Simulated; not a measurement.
Runs of the program on Pa. The structure is tetragonal, space group I4/mmm (No. 139). The conventional cell has a = 3.925 Å, b = 3.925 Å, c = 3.238 Å, α = 90.00°, β = 90.00°, γ = 90.00°. Pa (site symmetry 4/mmm) has 10 Pa at 3.21 to 3.24 Å as nearest neighbours.

```tsv
task	potentials or basis	spin	cell	k mesh	cutoff (eV)	gap on the mesh (eV)	pressure (GPa)
single point	all-electron LAPW, scalar-relativistic	off	cell strained at random at fixed volume	11 × 11 × 11	218	none	-5.8
band structure	all-electron LAPW, scalar-relativistic	off	as given	11 × 11 × 11	207	-	-6.0
band structure	all-electron LAPW, inner shells corrected to Dirac's equation	off	as given	11 × 11 × 11	207	-	-6.1
band structure	all-electron LAPW, relativistic spinors	SOC, no magnetisation	as given	8 × 8 × 8	239	-	(a)
single point	all-electron LAPW, scalar-relativistic	off	as given	11 × 11 × 11	207	none	-6.0
```

Alike in all rows: level PBEsol; smearing fermi-dirac 0.05 eV; basis error allowed 0.001 eV/atom.

Q: Estimate the missing entries.

A: (a) -5.5.

Caveats: an open f shell can end in a state above the lowest; spin-orbit coupling is left out, which moves the levels of the heavy elements (some runs); the k mesh is thin for a metal, which can move the energy by tens of meV per atom (some runs).

A k mesh can miss the band edges, and rows without SOC leave out spin-orbit coupling on Pa.

A gap of «none» marks a metal or a gap under the smearing width.

Wall time of the runs: PBEsol band structure (2 runs), 19 s each on 2 threads of Intel Xeon Platinum 8375C (Ice Lake); PBEsol single point (2 runs), 12 to 55 s each on 2 threads of Arm Neoverse V1; PBEsol band structure with spin-orbit coupling, 65 s on 2 threads of AMD EPYC 7R43 (Zen 3). Each time covers all that its run computed. The hosts were shared, so the times are rough. The program was a development build.
